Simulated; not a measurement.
# NiPt under changes of volume

One of the cells (13.139 Å³/atom); the others are scaled copies at fixed shape and fractional positions:

```
Pt Ni
1.0
     2.70994    0.00000    0.00000
     0.00000    2.70994    0.00000
     0.00000    0.00000    3.57832
Pt Ni
1 1
Direct
  0.00000 0.00000 0.00000
  0.50000 0.50000 0.50000
```

The cell comes from a database or a generator and needn't be the stable form of this composition.

| Property | Result |
| --- | --- |
| Program | unnamed code |
| Functional | r2SCAN |
| Potentials or basis | all-electron LAPW, scalar-relativistic |
| Cutoff | 291 eV (chosen from the basis error) |
| Basis error allowed | 0.001 eV/atom |
| k mesh | 10 × 10 × 8 |
| Occupations | fermi-dirac, width 0.05 eV |
| Spin | collinear spin, ferromagnetic start |
| Starting moments | [0.0, 1.0] μB |

```csv
volume (Å³/atom),energy over the lowest point (meV/atom),pressure (GPa),moment (μB per cell)
12.351,38.72,16.8,1.28
12.614,16.52,10.5,1.31
12.876,?,?,?
13.139,0.00,0.0,1.37
13.402,3.66,-4.3,1.39
13.665,14.04,-8.2,1.41
13.928,29.20,-10.9,1.42
```

Problem. What does the run at 12.876 Å³/atom give?

Solution. Energy over the lowest point 3.96 meV/atom; pressure 5.0 GPa; moment 1.34 μB per cell.

Worked out: A Birch-Murnaghan fit of order 3 (a polynomial in V^(-2/3)) to the other rows has its minimum at 13.14 Å³/atom with B0 = V·E''(V) = 226 GPa and B' = 6.4 at fixed shape and positions, which overstates the stiffness. It gives 3.97 meV/atom at 12.876 Å³/atom, against the run's 3.96, and -dE/dV = 4.8 GPa, against 5.0. A parabola through the other rows of the moment, of slope 0.107 μB per Å³/atom there, gives 1.34 μB, against the run's 1.34.

Energies are extrapolated to zero smearing.

Cost: 7 timed runs behind this (r2SCAN single point; inputs of 2 atoms) needed 2.2 to 15 min of wall time each (median 2.2 min), on 2 threads of Arm Neoverse V1. Launch command: `dft run input.yaml --threads 2 --pin off --max-ram 6144MiB --backend cpu --events-out ev --progress --plain --runs-dir out`. The hosts were shared, and the program was a development build.
